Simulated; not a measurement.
Clean, relaxed (110) surface of AlRu, space group Pm-3m (No. 221) (top face towards +c; atoms held fixed, by place in the list: 1, 2, 3, 4):

```xyz
8
Lattice="2.9764 0.0000 0.0000 0.0000 4.2093 0.0000 0.0000 0.0000 23.3139" Properties=species:S:1:pos:R:3 pbc="T T T"
Al    0.0000    2.1046    8.5000
Ru    1.4882    0.0000    8.5000
Al    0.0000    0.0000   10.6046
Ru    1.4882    2.1046   10.6046
Al    0.0000    2.1046   12.6882
Ru    1.4882    0.0000   12.6840
Al    0.0000    0.0000   14.7893
Ru    1.4882    2.1046   14.7708
```

Method: DFT PBEsol, scalar-relativistic, plane waves, PAW. Settings: cutoff 420 eV, Γ-centred mesh 10×7×1 on the computed 8-atom cell, Gaussian smearing of 0.10 eV; no spin polarisation. A dipole correction removes the field between periodic images along c.

O (atom) is adsorbed on the top face, one adsorbate per 12.5 Å², and relaxed from 3 starting sites (fractions of a and b). E_ads counts from the clean slab and the free adsorbate (spin-polarised where it has unpaired electrons); negative means bound. Heights count from the highest slab atom after relaxation. Δφ is the top face's. Δp counts per cell along +c. Bonded neighbours lie within 1.25 times the sum of covalent radii (1.35 for H) and, on that scale, within 12 % of the closest. With the adsorbate the cell is lengthened along c to keep the vacuum.

```tsv
start	ends at	E_ads (eV)	height (Å)	shortest contact	Δφ (eV)	Δp (e·Å)
top (Al) at (0.00, 0.00)	(0.00, 0.00), 1 bonded neighbour (Al)	-3.98	1.41	O–Al 1.68 Å	+3.48	-0.236
hollow (Al-Ru-Al) at (0.50, 0.17)	(0.50, 0.07), 3 bonded neighbours (Al and Ru)	-6.53	0.88	O–Al 1.82 Å	+1.08	-0.072
bridge (Al-Ru) at (0.75, 0.25)	(0.00, 0.28), 3 bonded neighbours (Al and Ru)	-6.41	1.03	O–Al 1.79 Å	+0.73	-0.047
```

Among the sites tried, the lowest end comes from the hollow (Al-Ru-Al) at (0.50, 0.17) start; other sites may lie lower.

Each end is the local minimum or symmetric point that its start leads to. The slab is only 6.3 Å thick, so the energies aren't converged with thickness.

Spin polarisation was left out, and a magnetic state may lie lower.

Wall-clock times, where recorded: PBEsol cell relaxation (2 atoms), 27 s on one thread; PBEsol single point, 2.3 min on 4 threads; PBEsol relaxation (4 runs, 8 to 9 atoms), 1.9 to 6.7 min each on 1 to 2 threads. They ran on various AMD EPYC and Intel Xeon processors (where recorded). Launch command of the longest: `dft run input.yaml --threads 2 --pin off --max-ram 5120MiB --backend cpu --events-out ev --progress --plain --runs-dir out`. The times give a sense of scale, and aren't a controlled comparison. Some hosts were shared, so the times are rough. The program was a development build.
